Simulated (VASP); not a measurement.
# Find the fault: AlN, spontaneous polarisation by Berry phases

AlN, P6_3mc (no. 186), 4 atoms in the cell. PBE, Berry-phase polarisation along a path; PAW potentials Al, N (PBE set).

The calculation of the macroscopic polarization by means of the Berry-phase expressions (LCALCPOL=.TRUE.) requires your system to be insulating. This does not seem to be the case. VASP will skip this part of your job.

The input:

INCAR:
```
PREC = Accurate
ENCUT = 520
EDIFF = 1E-6
ISMEAR = -1
SIGMA = 1.0
LREAL = F
LASPH = T
ALGO = Normal
NELM = 120
LWAVE = F
LCHARG = F
GGA = PE
LCALCPOL = T
DIPOL = 0.127 0.213 0.319
KPAR = 1
```

KPOINTS:
```
Automatic mesh
0
Gamma
  8 8 4
  0 0 0
```

POSCAR.step1:
```
AlN
 1.0000000000000000
     3.1281816420933954    0.0000000000000000    0.0000000000000000
    -1.5640908210466977    2.7090847697243223    0.0000000000000000
     0.0000000000000000    0.0000000000000000    5.0152113469840156
 Al  N
   2   2
Direct
  0.6666666667000030  0.3333333332999970  0.4400000000000013
  0.3333333332999970  0.6666666667000030  0.9400000000000013
  0.6666666667000030  0.3333333332999970  0.9400000000000013
  0.3333333332999970  0.6666666667000030  0.4400000000000013
```

POSCAR.step2:
```
AlN
 1.0000000000000000
     3.1281816420933954    0.0000000000000000    0.0000000000000000
    -1.5640908210466977    2.7090847697243223    0.0000000000000000
     0.0000000000000000    0.0000000000000000    5.0152113469840156
 Al  N
   2   2
Direct
  0.6666666667000030  0.3333333332999970  0.4548095890527866
  0.3333333332999970  0.6666666667000030  0.9548095890527867
  0.6666666667000030  0.3333333332999970  0.9251904109472160
  0.3333333332999970  0.6666666667000030  0.4251904109472160
```

POSCAR.step3:
```
AlN
 1.0000000000000000
     3.1281816420933954    0.0000000000000000    0.0000000000000000
    -1.5640908210466977    2.7090847697243223    0.0000000000000000
     0.0000000000000000    0.0000000000000000    5.0152113469840156
 Al  N
   2   2
Direct
  0.6666666667000030  0.3333333332999970  0.4696191781055719
  0.3333333332999970  0.6666666667000030  0.9696191781055719
  0.6666666667000030  0.3333333332999970  0.9103808218944307
  0.3333333332999970  0.6666666667000030  0.4103808218944308
```

POSCAR.step4:
```
AlN
 1.0000000000000000
     3.1281816420933954    0.0000000000000000    0.0000000000000000
    -1.5640908210466977    2.7090847697243223    0.0000000000000000
     0.0000000000000000    0.0000000000000000    5.0152113469840156
 Al  N
   2   2
Direct
  0.6666666667000030  0.3333333332999970  0.4844287671583570
  0.3333333332999970  0.6666666667000030  0.9844287671583569
  0.6666666667000030  0.3333333332999970  0.8955712328416455
  0.3333333332999970  0.6666666667000030  0.3955712328416455
```

POSCAR.step5:
```
AlN
 1.0000000000000000
     3.1281816420933954    0.0000000000000000    0.0000000000000000
    -1.5640908210466977    2.7090847697243223    0.0000000000000000
     0.0000000000000000    0.0000000000000000    5.0152113469840156
 Al  N
   2   2
Direct
  0.6666666667000030  0.3333333332999970  0.4992383562111424
  0.3333333332999970  0.6666666667000030  0.9992383562111423
  0.6666666667000030  0.3333333332999970  0.8807616437888601
  0.3333333332999970  0.6666666667000030  0.3807616437888602
```

Commands (each step's output is kept before the next begins):
```
cat potpaw_PBE.64/Al/POTCAR potpaw_PBE.64/N/POTCAR > POTCAR
cp POSCAR.step1 POSCAR
mpirun -np 4 vasp_std > vasp.out
rm WAVECAR CHG
cp POSCAR.step2 POSCAR
mpirun -np 4 vasp_std > vasp.out
rm WAVECAR CHG
cp POSCAR.step3 POSCAR
mpirun -np 4 vasp_std > vasp.out
rm WAVECAR CHG
cp POSCAR.step4 POSCAR
mpirun -np 4 vasp_std > vasp.out
rm WAVECAR CHG
cp POSCAR.step5 POSCAR
mpirun -np 4 vasp_std > vasp.out
```

## Answer

Cause: wide smearing, so the filled bands are not separate. Berry phases are defined for full bands that a gap parts from the empty ones.

Changes that mend it:
```
(all steps)
- ISMEAR = -1
- SIGMA = 1.0
+ ISMEAR = 0
+ SIGMA = 0.02
```

Cost: 3 timed runs behind this (inputs of 4 atoms; 1 unconverged or failed) lasted 23 s to 18 min of wall time each, on 4 MPI ranks of Intel Xeon Platinum 8259CL (Skylake/Cascade Lake). Among them: PBE relaxation, 18 min. The hosts were shared, so the times are rough.
